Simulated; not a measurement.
**KNbF₆, one structure, two calculations**

Cell: a computed structure from the Materials Project (it need not be an observed phase).

Space group P4_2/mcm (No. 132); a = 5.2651, c = 9.6203 Å.

| site | Wyckoff | site symmetry | x | y | z |
| --- | --- | --- | --- | --- | --- |
| K | 2d | -42m | 0.5000 | 0.5000 | 0.2500 |
| Nb | 2a | m.mm | 0.0000 | 0.0000 | 0.5000 |
| F5 | 8o | ..m | 0.1840 | 0.8160 | 0.3593 |
| F9 | 4j | m.2m | 0.2605 | 0.7395 | 0.0000 |

One atom of each set is listed.

First run. Method: Kohn–Sham DFT, PBE, plane waves and PAW, scalar-relativistic, 420 eV cutoff, Γ-centred 4×4×2 k-points, Fermi–Dirac smearing 0.02 eV.

```tsv
site	V_zz (10²¹ V/m²)	η
K	0.69	0.00
Nb	-1.57	0.79
F5	4.21	0.13
F9	4.03	0.27
```

Second run. The same atoms and settings, except that the functional is r2SCAN and the cutoff is 500 eV.

Problem. Given the first result, estimate the second.

Solution. 

```csv
site,V_zz,η,change of V_zz
K,0.77,0.00,+0.08
Nb,-1.54,0.94,+0.03
F5,4.37,0.13,+0.16
F9,4.24,0.25,+0.21
```

The largest change of V_zz is on F9, from 4.03 to 4.24. In per cent, |V_zz| changes by +11 on K, -2 on Nb, +4 to +5 on F (all sites that start above 0.5). Where |V_zz| stays above 0.1, η moves most on Nb, from 0.79 to 0.94.

Without spin–orbit coupling (the program notes it for Nb) the gradients can shift by some per cent, and by up to a factor of two, as the program warns.
For the first run: The largest force is 0.5 eV/Å, so the atoms aren't at the calculated equilibrium and relaxing them would move these values.
For the second run: The largest force is 0.8 eV/Å, so the atoms aren't at the calculated equilibrium and relaxing them would move these values.

Run times: of two timed runs behind this (inputs of 16 atoms), the shorter needed 23 s of wall time and the longer 50 s, on one thread of Arm Neoverse V1. Launch command: `dft run input.yaml --threads 1 --pin off --max-ram 2560MiB --backend cpu --events-out ev --progress --plain --runs-dir out`. The hosts were shared, so the times are rough. The program was a development build.
